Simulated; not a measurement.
A 6-atom cell of CsBH4 (F-43m) from a materials database, relaxed with r2SCAN, was run under altered settings. All numbers are computed, without spin polarisation but where a row says otherwise.

```
CELL_PARAMETERS angstrom
0.00000 3.66751 3.66751
3.66751 0.00000 3.66751
3.66751 3.66751 0.00000
ATOMIC_POSITIONS crystal
Cs 0.00000 0.00000 0.00000
B 0.50000 0.50000 0.50000
H 0.59652 0.59652 0.59652
H 0.21043 0.59652 0.59652
H 0.59652 0.59652 0.21043
H 0.59652 0.21043 0.59652
```

The base run's other keys:
```yaml
kpoints:
  mp_grid: { grid: [4, 4, 4] }
hamiltonian:
  xc: hse06
scf:
  occupations: { method: fixed }
  n_extra_bands: 5
```

It takes 11 iterations with 1917 plane waves at 420 eV and 8 k points, and leaves a mean stress of +0.24 GPa. The gap over this mesh is 6.908 eV. It ran on 4 threads of Arm Neoverse N1, with other jobs on the host.

Outcomes, with energy and stress as changes against the base:
```csv
setting,outcome,ΔF (meV/atom),Δ mean stress (GPa),gap on the mesh (eV),iterations,wall time
"PBE hybrid, exx coeff 1.0, omega 0.2078 1/Å",converged,–,-1.2,10.700,20,23 s
scf.occupations: methfessel_paxton 0.5,converged,0.0,0.0,6.908,11,17 s
```
A dash marks a value that wasn't obtained or can't be compared. Stress is positive in compression. The base took 17 s.

- PBE hybrid, exx coeff 1.0, omega 0.2078 1/Å. That is 100 % exact exchange, screened with ω = 0.2078 1/Å, against HSE06's 25 % screened at 0.208 1/Å. The mean stress moves by -1.2 GPa and the gap on the mesh by +3.792 eV (to 10.700). Totals of different functionals aren't comparable.

Within 1 meV an atom, 0.1 GPa and 0.005 eV of the base stay: scf.occupations: methfessel_paxton 0.5.

The runs are scalar-relativistic, without spin-orbit coupling.

The program warns that its thresholds are loose for a hybrid's stress.

The meshes of the hybrids are coarse, so their gaps aren't converged to the digits shown.
